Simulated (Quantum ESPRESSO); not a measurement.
# CuPd (Skaergaardite) in Quantum ESPRESSO: convergence with number of bands

Input of the first run (number of bands 23); the others differ in this setting and in those tied to it:

File pw.in:

```
&CONTROL
  calculation = 'scf'
  prefix = 'pwscf'
  outdir = './tmp'
  pseudo_dir = './pseudo'
  tprnfor = .true.
  tstress = .true.
  disk_io = 'nowf'
/
&SYSTEM
  ibrav = 0
  nat = 2
  ntyp = 2
  ecutwfc = 92
  nbnd = 23
  occupations = 'smearing'
  smearing = 'mv'
  degauss = 0.00734986
/
&ELECTRONS
  conv_thr = 4d-10
  electron_maxstep = 120
  mixing_beta = 0.5
/
ATOMIC_SPECIES
Pd   106.4200 Pd.upf
Cu    63.5460 Cu.upf
CELL_PARAMETERS angstrom
   2.9880000000    0.0000000000    0.0000000000
   0.0000000000    2.9880000000    0.0000000000
   0.0000000000    0.0000000000    2.9880000000
ATOMIC_POSITIONS crystal
Pd     0.5000000000    0.5000000000    0.5000000000
Cu     0.0000000000    0.0000000000    0.0000000000
K_POINTS automatic
9 9 9 0 0 0
```

Potentials or basis: unnamed-code NC SR PBE.

Command:

```console
$ OMP_NUM_THREADS=1 pw.x -in pw.in > pw.out
```

Hardware: 1 thread of Arm Neoverse V2, on a shared host.

| number of bands | energy less the tightest run, at zero smearing (meV/atom) | SCF cycles | CPU time (s) | peak memory (GiB) |
| --- | --- | --- | --- | --- |
| 23 | 0.00 | 11 | 28 | 0.09 |
| 24 | 0.00 | 11 | 27 | 0.09 |
| 25 | 0.00 | 11 | 30 | 0.1 |
| 27 | 0.00 | 11 | 33 | 0.1 |
| 31 | 0.00 | 11 | 38 | 0.1 |
| 39 | 0.00 | 11 | 49 | 0.11 |

Against the tightest run, the energy stays within 1 meV/atom from 23 on. The tightest run that finished is the yardstick and may itself not be fully converged.

The version of Quantum ESPRESSO was 7.5.
